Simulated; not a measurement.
# Two states of GdNi

```
Ni Gd
1.0
     1.90745    5.23434    0.00000
     3.81490  -10.46868    0.00000
     0.00000    0.00000   -4.29936
Ni Gd
4 4
Direct
  0.42950 0.28525 0.75000
  0.42950 0.78525 0.75000
  0.57050 0.21475 0.25000
  0.57050 0.71475 0.25000
  0.14020 0.42990 0.75000
  0.14020 0.92990 0.75000
  0.85980 0.07010 0.25000
  0.85980 0.57010 0.25000
```

Single point with PBE, with U_eff = 5.79 eV on Ni d (all-electron-ortho-atomic projectors). Cutoff 420 eV, PAW datasets, 5×3×4 Γ-centred k mesh, methfessel-paxton filling (width 0.1412 eV).

State A: Gd5 up, Gd6 up, Gd7 up, Gd8 up (collinear spin). State B: Gd5 up, Gd6 down, Gd7 up, Gd8 down (collinear spin).

Problem. Which state is lower, and how do they differ?

Solution. They are level within 1 meV an atom.

```
state  free energy (meV/atom)  largest moment in a small sphere (μB)  net moment (μB/cell)  gap on mesh (eV)  pressure (GPa)  largest force (eV/Å)
    A                     0.0                                   7.01                 29.13             metal            -1.2                  0.15
    B                     0.6                                   6.99                  0.00             metal            -1.3                  0.18
```

Origin: a database entry at a rescaled volume. Caveats: the k mesh is coarse if the cell is a metal.

Of two timed runs behind this (inputs of 8 atoms), the shorter took 1.8 min of wall time and the longer 3.1 min, on one thread (processor not recorded). The program was a development build.
